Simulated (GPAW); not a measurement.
Here is a GPAW 26.7.0 calculation.

Contents of run.py:

```python
from ase.dft.bandgap import bandgap
from ase.io import read, write
from ase.units import GPa
from gpaw import GPAW, PW, setup_paths

setup_paths.insert(0, '.')

atoms = read('POSCAR')

calc = GPAW(mode=PW(600),
            xc='PBEsol',
            kpts={'size': (9, 9, 9), 'gamma': True},
            occupations={'name': 'methfessel-paxton', 'order': 0, 'width': 0.02},
            nbands=27,
            convergence={'density': 1e-05, 'energy': 1e-05},
            maxiter=150,
            txt='gpaw.txt')
atoms.calc = calc
energy = atoms.get_potential_energy()
forces = atoms.get_forces()
stress = atoms.get_stress()
calc.write('gs.gpw')
write('result.traj', atoms)
print(f'Energy: {energy:.6f} eV')
print('Forces (eV/A):')
print(forces.round(4))
print('Stress (GPa):', (stress / GPa).round(3))
print('Fermi level:', round(calc.get_fermi_level(), 4), 'eV')
print(f'Gap: {bandgap(calc)[0]:.4f} eV, direct: {bandgap(calc, direct=True)[0]:.4f} eV')
```

POSCAR

```
TiRu
1.0
    3.0670000000      0.0000000000      0.0000000000
    0.0000000000      3.0670000000      0.0000000000
    0.0000000000      0.0000000000      3.0670000000
Ru Ti
1 1
Direct
    0.0000000000      0.0000000000      0.0000000000
    0.5000000000      0.5000000000      0.5000000000
```

Potentials or basis: PAW data sets generated in the run's folder for this functional, pw.

Command:

```sh
$ gpaw-setup -f PBEsol Ru Ti
$ OMP_NUM_THREADS=1 python run.py
```

Task: Predict the band gap on the k mesh.

Result: None (metal or under the smearing width).

Task: Predict the pressure.

Result: -4.5 GPa.

Timing: the PBEsol single point behind this (2 atoms in its input) took 24 s on one thread of Arm Neoverse V1. The host was shared, so the time is rough.
